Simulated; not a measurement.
LaAg: the effect of functional

The system is LaAg.

```
CELL_PARAMETERS angstrom
3.76000 0.00000 0.00000
0.00000 3.76000 0.00000
0.00000 0.00000 3.76000
ATOMIC_POSITIONS crystal
La 0.50000 0.50000 0.50000
Ag 0.00000 0.00000 0.00000
```

Alike in all runs:

- Program: an electronic-structure code
- Task: band structure
- Potentials or basis: all-electron LAPW, scalar-relativistic
- Basis error allowed: 0.001 eV/atom
- k mesh: 7 × 7 × 7
- Occupations: fermi-dirac, width 0.05 eV
- Spin: no spin polarisation

```tsv
functional	cutoff	pressure (GPa)
PBEsol	168 eV (chosen from the basis error)	-0.4
LDA	167 eV (chosen from the basis error)	?
r2SCAN	168 eV (chosen from the basis error)	2.6
```

**Question.** What does the run with functional LDA give?

**Answer.** Pressure -2.5 GPa.

Time and hardware: 3 timed runs behind this (inputs of 2 atoms) needed 5.5 to 6.4 s of wall time each, on 2 threads of Arm Neoverse V2. The hosts were shared with other jobs. The program was a development build.
